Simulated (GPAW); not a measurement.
# TlS (Pm-3m) in GPAW: convergence with plane-wave cutoff (eV)

Aim: find how far plane-wave cutoff (eV) must go before the results for TlS settle, at LDA. This setting moves, with any that are tied to it; all else stays.

All numbers are computed with GPAW 26.7.0; they aren't measurements. Logs are shortened: lines on timing, memory, paths and dates and some standing lists are left out, and cuts for length are marked. The log counts tension as positive stress, the text compression.

## Step 1: The structure

The structure is cubic, space group Pm-3m (No. 221). The conventional cell has a = 3.596 Å, b = 3.596 Å, c = 3.596 Å, α = 90.00°, β = 90.00°, γ = 90.00°. Around Tl (site symmetry m-3m) lie 8 S at 3.11 Å. Around S (site symmetry m-3m) lie 8 Tl at 3.11 Å.

The cell comes from a database or a generator and needn't be the stable form of this composition.

## Step 2: With plane-wave cutoff (eV) 200

Contents of run.py:

```python
from ase.dft.bandgap import bandgap
from ase.io import read, write
from ase.units import GPa
from gpaw import GPAW, PW

atoms = read('TlS.xyz')

calc = GPAW(mode=PW(200),
            xc='LDA',
            kpts={'size': (7, 7, 7), 'gamma': True},
            occupations={'name': 'fermi-dirac', 'width': 0.05},
            nbands=18,
            convergence={'density': 1e-05, 'energy': 1e-05},
            maxiter=100,
            txt='gpaw.txt')
atoms.calc = calc
energy = atoms.get_potential_energy()
forces = atoms.get_forces()
stress = atoms.get_stress()
calc.write('gs.gpw')
write('result.traj', atoms)
print(f'Energy: {energy:.6f} eV')
print('Forces (eV/A):')
print(forces.round(4))
print('Stress (GPa):', (stress / GPa).round(3))
print('Fermi level:', round(calc.get_fermi_level(), 4), 'eV')
print(f'Gap: {bandgap(calc)[0]:.4f} eV, direct: {bandgap(calc, direct=True)[0]:.4f} eV')
```

Contents of TlS.xyz:

```xyz
2
Lattice="3.5956350000 0.0000000000 0.0000000000 0.0000000000 3.5956350000 0.0000000000 0.0000000000 0.0000000000 3.5956350000" Properties=species:S:1:pos:R:3 pbc="T T T"
Tl     1.7978175000      1.7978175000      1.7978175000
S      0.0000000000      0.0000000000      0.0000000000
```

Potentials or basis: the program's PAW data sets (release 1.2.1) made for this functional, pw.

On the command line:

```bash
$ OMP_NUM_THREADS=1 python run.py
```

gpaw.txt:

```text
__  _  _
 | _ |_)|_||  |
 |__||  | ||/\| - 26.7.0

Input parameters:
  mode=PW(ecut=200.0),
  convergence={'density': 1e-05, 'energy': 1e-05},
  kpts=MonkhorstPack(size=(7, 7, 7), gamma=True),
  maxiter=100,
  nbands=18,
  occupations=Occupations(name='fermi-dirac', width=0.05),
  xc=XC(name='LDA')

Diagonalizing LCAO Hamiltonian
Converting LCAO to pw mode
   .--------.
  /|        |
 * |        |
 | |  Tl    |
 | .--------.
 |/        /
 S--------*

Atoms  # Å, Bohr magnetons
|   | symbol |        x |        y |        z |    initial magnetic moments |
|---|--------|----------|----------|----------|-----------------------------|
| 0 |     Tl | 1.797818 | 1.797818 | 1.797818 | ( 0.0000,  0.0000,  0.0000) |
| 1 |      S | 0.000000 | 0.000000 | 0.000000 | ( 0.0000,  0.0000,  0.0000) |

Unit cell  # Å
| periodic |        x |        y |        z |  lengths |    angles |
|----------|----------|----------|----------|----------|-----------|
|      yes | 3.595635 | 0.000000 | 0.000000 | 3.595635 | 90.000000 |
|      yes | 0.000000 | 3.595635 | 0.000000 | 3.595635 | 90.000000 |
|      yes | 0.000000 | 0.000000 | 3.595635 | 3.595635 | 90.000000 |

Number of symmetries: 48
Symmetry operations  # r_c * U_cc + t_c -> r_c
|    | kind |            matrix            |
|----|------|------------------------------|
|  0 |  E   |  1, 0, 0,  0, 1, 0,  0, 0, 1 |
|  1 |  σ   |  1, 0, 0,  0, 1, 0,  0, 0,-1 |
|  2 |  σ   |  1, 0, 0,  0, 0, 1,  0, 1, 0 |
|  3 |  C4  |  1, 0, 0,  0, 0, 1,  0,-1, 0 |
|  4 |  C4  |  1, 0, 0,  0, 0,-1,  0, 1, 0 |
|  5 |  σ   |  1, 0, 0,  0, 0,-1,  0,-1, 0 |
|  6 |  σ   |  1, 0, 0,  0,-1, 0,  0, 0, 1 |
|  7 |  C2  |  1, 0, 0,  0,-1, 0,  0, 0,-1 |
|  8 |  σ   |  0, 1, 0,  1, 0, 0,  0, 0, 1 |
|  9 |  C2  |  0, 1, 0,  1, 0, 0,  0, 0,-1 |
| 10 |  C3  |  0, 1, 0,  0, 0, 1,  1, 0, 0 |
| 11 |  S6  |  0, 1, 0,  0, 0, 1, -1, 0, 0 |
| 12 |  S6  |  0, 1, 0,  0, 0,-1,  1, 0, 0 |
| 13 |  C3  |  0, 1, 0,  0, 0,-1, -1, 0, 0 |
| 14 |  C4  |  0, 1, 0, -1, 0, 0,  0, 0, 1 |
| 15 |  S4  |  0, 1, 0, -1, 0, 0,  0, 0,-1 |
| 16 |  C3  |  0, 0, 1,  1, 0, 0,  0, 1, 0 |
| 17 |  S6  |  0, 0, 1,  1, 0, 0,  0,-1, 0 |
| 18 |  σ   |  0, 0, 1,  0, 1, 0,  1, 0, 0 |
| 19 |  C4  |  0, 0, 1,  0, 1, 0, -1, 0, 0 |
| 20 |  C2  |  0, 0, 1,  0,-1, 0,  1, 0, 0 |
| 21 |  S4  |  0, 0, 1,  0,-1, 0, -1, 0, 0 |
| 22 |  S6  |  0, 0, 1, -1, 0, 0,  0, 1, 0 |
| 23 |  C3  |  0, 0, 1, -1, 0, 0,  0,-1, 0 |
| 24 |  S6  |  0, 0,-1,  1, 0, 0,  0, 1, 0 |
| 25 |  C3  |  0, 0,-1,  1, 0, 0,  0,-1, 0 |
| 26 |  C4  |  0, 0,-1,  0, 1, 0,  1, 0, 0 |
| 27 |  σ   |  0, 0,-1,  0, 1, 0, -1, 0, 0 |
| 28 |  S4  |  0, 0,-1,  0,-1, 0,  1, 0, 0 |
| 29 |  C2  |  0, 0,-1,  0,-1, 0, -1, 0, 0 |
| 30 |  C3  |  0, 0,-1, -1, 0, 0,  0, 1, 0 |
| 31 |  S6  |  0, 0,-1, -1, 0, 0,  0,-1, 0 |
| 32 |  C4  |  0,-1, 0,  1, 0, 0,  0, 0, 1 |
| 33 |  S4  |  0,-1, 0,  1, 0, 0,  0, 0,-1 |
| 34 |  S6  |  0,-1, 0,  0, 0, 1,  1, 0, 0 |
| 35 |  C3  |  0,-1, 0,  0, 0, 1, -1, 0, 0 |
| 36 |  C3  |  0,-1, 0,  0, 0,-1,  1, 0, 0 |
| 37 |  S6  |  0,-1, 0,  0, 0,-1, -1, 0, 0 |
| 38 |  σ   |  0,-1, 0, -1, 0, 0,  0, 0, 1 |
| 39 |  C2  |  0,-1, 0, -1, 0, 0,  0, 0,-1 |
| 40 |  σ   | -1, 0, 0,  0, 1, 0,  0, 0, 1 |
| 41 |  C2  | -1, 0, 0,  0, 1, 0,  0, 0,-1 |
| 42 |  C2  | -1, 0, 0,  0, 0, 1,  0, 1, 0 |
| 43 |  S4  | -1, 0, 0,  0, 0, 1,  0,-1, 0 |
| 44 |  S4  | -1, 0, 0,  0, 0,-1,  0, 1, 0 |
| 45 |  C2  | -1, 0, 0,  0, 0,-1,  0,-1, 0 |
| 46 |  C2  | -1, 0, 0,  0,-1, 0,  0, 0, 1 |
| 47 |  i   | -1, 0, 0,  0,-1, 0,  0, 0,-1 |

BZ-sampling:
  Number of BZ points: 343
  Number of IBZ points: 20

  Monkhorst-Pack size: [7, 7, 7]
  Monkhorst-Pack shift: [0, 0, 0]

K-points  # in reciprocal-cell coordinates
|     |                                coordinates |     weight |
|-----|--------------------------------------------|------------|
|   0 | (  0.00000000,   0.00000000,   0.00000000) | 0.00291545 |
|   1 | (  0.14285714,   0.00000000,   0.00000000) | 0.01749271 |
|   2 | (  0.14285714,   0.14285714,   0.00000000) | 0.03498542 |
|   3 | (  0.14285714,   0.14285714,   0.14285714) | 0.02332362 |
|   4 | (  0.28571429,   0.00000000,   0.00000000) | 0.01749271 |
|   5 | (  0.28571429,   0.14285714,   0.00000000) | 0.06997085 |
|   6 | (  0.28571429,   0.14285714,   0.14285714) | 0.06997085 |
|   7 | (  0.28571429,   0.28571429,   0.00000000) | 0.03498542 |
|   8 | (  0.28571429,   0.28571429,   0.14285714) | 0.06997085 |
|   9 | (  0.28571429,   0.28571429,   0.28571429) | 0.02332362 |
| ... |                                            |            |
|  19 | (  0.42857143,   0.42857143,   0.42857143) | 0.02332362 |

Plane wave coefficients: 305
Cutoff: 200.0 eV

Spin-components: 1 (collinear spins)
Bands:           18
Projectors:      11
Spin-degeneracy: 2
Datatype:        complex128

Parallelization:
  kpt:    1
  domain: 1
  band:   1

Density:
  Valence electrons: 19.0
  Components: 1
  Grid points: [12 12 12]
  Charge: 0.0  # |e|

Potential:
  Grid points: [12 12 12]

species:
  Tl:
    name:    Thallium
    Z:       81.0
    valence: 13
    core:    68
    charge:  0.0  # [|e|]
    compensation charges:
      type: gauss
      rc: 0.38  # [Å]
      lmax: 2
    cutoffs:
      filter: 2.11  # [Å]
      core: 2.55  # [Å]
    projectors
    | kind |    occ | energy [eV] | rcut [Å] |
    |------|--------|-------------|----------|
    |   6s |  2.000 |      -9.777 |    1.212 |
    |   6p |  1.000 |      -2.584 |    1.270 |
    |   5d | 10.000 |     -15.654 |    1.191 |
    |    s |        |      17.435 |    1.212 |
    |    p |        |      24.627 |    1.270 |
    |    d |        |      11.557 |    1.191 |

    Using partial waves for Tl as LCAO basis

  S:
    name:    Sulfur
    Z:       16.0
    valence: 6
    core:    10
    charge:  0.0  # [|e|]
    compensation charges:
      type: gauss
      rc: 0.24  # [Å]
      lmax: 2
    cutoffs:
      filter: 1.77  # [Å]
      core: 1.66  # [Å]
    projectors
    | kind |    occ | energy [eV] | rcut [Å] |
    |------|--------|-------------|----------|
    |   3s |  2.000 |     -17.278 |    0.974 |
    |   3p |  4.000 |      -7.106 |    0.979 |
    |    s |        |       9.933 |    0.974 |
    |    p |        |      20.105 |    0.979 |
    |    d |        |       0.000 |    0.900 |

    Using partial waves for S as LCAO basis

Reference energy: -560572.421461  # eV

eigensolver:
  PPCG
  Converge bands: occupied
  niter=2

density mixing:
  MSR1-Mixer
  Pratt-step length: 0.05
  Maximum mixing coefficient: 0.75
  Old densities: 10
  SVD Regularization: 0.005
  Good broyden scale: 1.0
  Trust region scale: 1.0
  Backstep threshold: 4.0
  History deletion threshold: 6.0
  Fourier metric: weight=20.0, sigma=0.015

occupation numbers:
  Fermi-Dirac:
    width: 0.0500  # eV

poisson solver:
  ecut: 1600.0  # eV

xc functional:
  name: None

convergence criteria:
[... 6 lines left out ...]
|iter     | |      energy | eigst |  dens |
|---------|-|-------------|-------|-------|
|iter:   1| |   -6.952011 | -0.77 |       |
|iter:   2| |   -6.880283 | -3.12 | -1.29 |
|iter:   3| |   -6.652152 | -2.42 | -1.34 |
|iter:   4| |   -6.647798 | -4.24 | -1.92 |
|iter:   5| |   -6.646776 | -5.02 | -2.35 |
|iter:   6| |   -6.646775 | -6.55 | -3.25 |
|iter:   7| |   -6.646777c| -7.53c| -3.68 |
|iter:   8| |   -6.646777c| -8.20c| -5.00 |
|iter:   9| |   -6.646777c| -9.08c| -5.49c|

Converged in 9 steps
Energy contributions relative to reference atoms: (reference = -560572.421461)

Energy contributions:
  Kinetic:          21.147463
  Coulomb:         -20.683358
  Zero:              1.025543
  External:          0.000000
  Xc:               -8.130068
  Entropy:          -0.012712
  Spinorbit:         0.000000
  ----------------------------
  Free energy:      -6.653133
  Extrapolated:     -6.646777

dipole moment: (-11.548061, -11.548061, -11.548061)  # |e|*Ang

Fermi level: 5.724
Eigenvalues  # (at kpt = [0.000, 0.000, 0.000])
| band index |      eig [eV] | occ [0-2] |
|------------|---------------|-----------|
|          0 |        -6.968 |     2.000 |
|        ... |               |           |
|          2 |        -4.875 |     2.000 |
|          3 |        -4.456 |     2.000 |
|          4 |        -4.456 |     2.000 |
|          5 |        -4.456 |     2.000 |
|          6 |         1.470 |     2.000 |
|          7 |         4.621 |     2.000 |
[... 8 lines left out ...]
|         16 |        19.511 |     0.000 |
|         17 |        19.511 |     0.000 |

No gap
No difference between direct/indirect transitions

Forces  # eV/Ang
|        x |        y |        z |
|----------|----------|----------|
|  0.00000 |  0.00000 |  0.00000 |  # Tl   0
| -0.00000 | -0.00000 | -0.00000 |  # S    1

Stress tensor  # eV/Ang^3
|         x |         y |        z |
|-----------|-----------|----------|
|  0.076506 | -0.000000 | 0.000000 |
| -0.000000 |  0.076506 | 0.000000 |
|  0.000000 |  0.000000 | 0.076506 |

# Writing to gs.gpw (mode='')
```

Wall time 3.3 s (1 thread of Arm Neoverse V1, shared host); peak memory 0.12 GiB.

What came out:

```
Free energy            : -6.6531 eV
Pressure               : -12.3 GPa
Band gap on the k mesh : none (metal or under the smearing width)
```

## Step 3: With plane-wave cutoff (eV) 250

run.py: that of step 2 with these lines changed.

```diff
@@ -7,3 +7,3 @@
 
-calc = GPAW(mode=PW(200),
+calc = GPAW(mode=PW(250),
             xc='LDA',
```

TlS.xyz is that of step 2.

Potentials or basis: the program's PAW data sets (release 1.2.1) made for this functional, pw.

On the command line:

```bash
$ OMP_NUM_THREADS=1 python run.py
```

It took 3.7 s on 1 thread of Arm Neoverse V1, shared host; peak memory 0.12 GiB.

What came out:

```yaml
Free_energy: -6.8583 eV
Pressure: -7.3 GPa
Band_gap_on_the_k_mesh: none (metal or under the smearing width)
```

## Step 4: With plane-wave cutoff (eV) 300

run.py: that of step 3 with these lines changed.

```diff
@@ -7,3 +7,3 @@
 
-calc = GPAW(mode=PW(250),
+calc = GPAW(mode=PW(300),
             xc='LDA',
```

TlS.xyz is that of step 3.

On the command line:

```bash
$ OMP_NUM_THREADS=1 python run.py
```

Wall time 4.3 s (1 thread of Arm Neoverse V1, shared host); peak memory 0.12 GiB.

Results:

| Item | Value |
| --- | --- |
| Free energy | -7.1625 eV |
| Pressure | -10.8 GPa |
| Band gap on the k mesh | none (metal or under the smearing width) |

## Step 5: With plane-wave cutoff (eV) 350

run.py: that of step 4 with these lines changed.

```diff
@@ -7,3 +7,3 @@
 
-calc = GPAW(mode=PW(300),
+calc = GPAW(mode=PW(350),
             xc='LDA',
```

TlS.xyz is that of step 4.

On the command line:

```bash
$ OMP_NUM_THREADS=1 python run.py
```

Run time: 4.4 s. Hardware: 1 thread of Arm Neoverse V1, shared host; peak memory 0.13 GiB.

What came out:

- Free energy: -7.5231 eV
- Pressure: -10.4 GPa
- Band gap on the k mesh: none (metal or under the smearing width)

## Step 6: With plane-wave cutoff (eV) 400

run.py: that of step 5 with these lines changed.

```diff
@@ -7,3 +7,3 @@
 
-calc = GPAW(mode=PW(350),
+calc = GPAW(mode=PW(400),
             xc='LDA',
```

TlS.xyz is that of step 5.

Potentials or basis: the program's PAW data sets (release 1.2.1) made for this functional, pw.

On the command line:

```bash
$ OMP_NUM_THREADS=1 python run.py
```

Wall time 6.8 s (1 thread of Arm Neoverse V1, shared host); peak memory 0.13 GiB.

Results:

```
Free energy            : -7.7469 eV
Pressure               : -8.3 GPa
Band gap on the k mesh : none (metal or under the smearing width)
```

## Step 7: With plane-wave cutoff (eV) 500

run.py: that of step 6 with these lines changed.

```diff
@@ -7,3 +7,3 @@
 
-calc = GPAW(mode=PW(400),
+calc = GPAW(mode=PW(500),
             xc='LDA',
```

TlS.xyz is that of step 6.

On the command line:

```bash
$ OMP_NUM_THREADS=1 python run.py
```

Wall time 6.4 s (1 thread of Arm Neoverse V1, shared host); peak memory 0.14 GiB.

The run converged. Its results:

```
Free energy            : -7.8831 eV
Pressure               : -5.9 GPa
Band gap on the k mesh : none (metal or under the smearing width)
```

## Step 8: With plane-wave cutoff (eV) 600

run.py: that of step 7 with these lines changed.

```diff
@@ -7,3 +7,3 @@
 
-calc = GPAW(mode=PW(500),
+calc = GPAW(mode=PW(600),
             xc='LDA',
```

TlS.xyz is that of step 7.

On the command line:

```bash
$ OMP_NUM_THREADS=1 python run.py
```

Wall time 9.8 s (1 thread of Arm Neoverse V1, shared host); peak memory 0.15 GiB.

Results (log left out):

```yaml
Free_energy: -7.8948 eV
Pressure: -5.5 GPa
Band_gap_on_the_k_mesh: none (metal or under the smearing width)
```

## Step 9: With plane-wave cutoff (eV) 800

run.py: that of step 8 with these lines changed.

```diff
@@ -7,3 +7,3 @@
 
-calc = GPAW(mode=PW(600),
+calc = GPAW(mode=PW(800),
             xc='LDA',
```

TlS.xyz is that of step 8.

Potentials or basis: the program's PAW data sets (release 1.2.1) made for this functional, pw.

On the command line:

```bash
$ OMP_NUM_THREADS=1 python run.py
```

It took 12 s on 1 thread of Arm Neoverse V1, shared host; peak memory 0.16 GiB.

It converged, with:

| Property | Result |
| --- | --- |
| Free energy | -7.9008 eV |
| Pressure | -5.5 GPa |
| Band gap on the k mesh | none (metal or under the smearing width) |

## Step 10: With plane-wave cutoff (eV) 1000

run.py: that of step 9 with these lines changed.

```diff
@@ -7,3 +7,3 @@
 
-calc = GPAW(mode=PW(800),
+calc = GPAW(mode=PW(1000),
             xc='LDA',
```

TlS.xyz is that of step 9.

On the command line:

```bash
$ OMP_NUM_THREADS=1 python run.py
```

Run time: 17 s. Hardware: 1 thread of Arm Neoverse V1, shared host; peak memory 0.18 GiB.

The run converged. Its results:

```yaml
Free_energy: -7.9032 eV
Pressure: -5.5 GPa
Band_gap_on_the_k_mesh: none (metal or under the smearing width)
```

## Step 11: The series at a glance

```
plane-wave cutoff (eV)  energy less the tightest run, at zero smearing (meV/atom)  pressure (GPa)  SCF cycles  CPU time (s)  peak memory (GiB)
                   200                                                     625.12          -12.26           9           3.3               0.12
                   250                                                     522.53           -7.28           8           3.7               0.12
                   300                                                     370.42          -10.79           9           4.3               0.12
                   350                                                     190.11          -10.37           9           4.4               0.13
                   400                                                      78.19           -8.35           9           6.8               0.13
                   500                                                      10.05           -5.88           9           6.4               0.14
                   600                                                       4.21           -5.54           9           9.8               0.15
                   800                                                       1.20           -5.54           9            12               0.16
                  1000                                                       0.00           -5.51           9            17               0.18
```

Against the tightest run, the pressure stays within 0.1 GPa from 600 on. Not settled before the last step: the energy (to 1 meV/atom). The tightest run that finished is the yardstick and may itself not be fully converged.
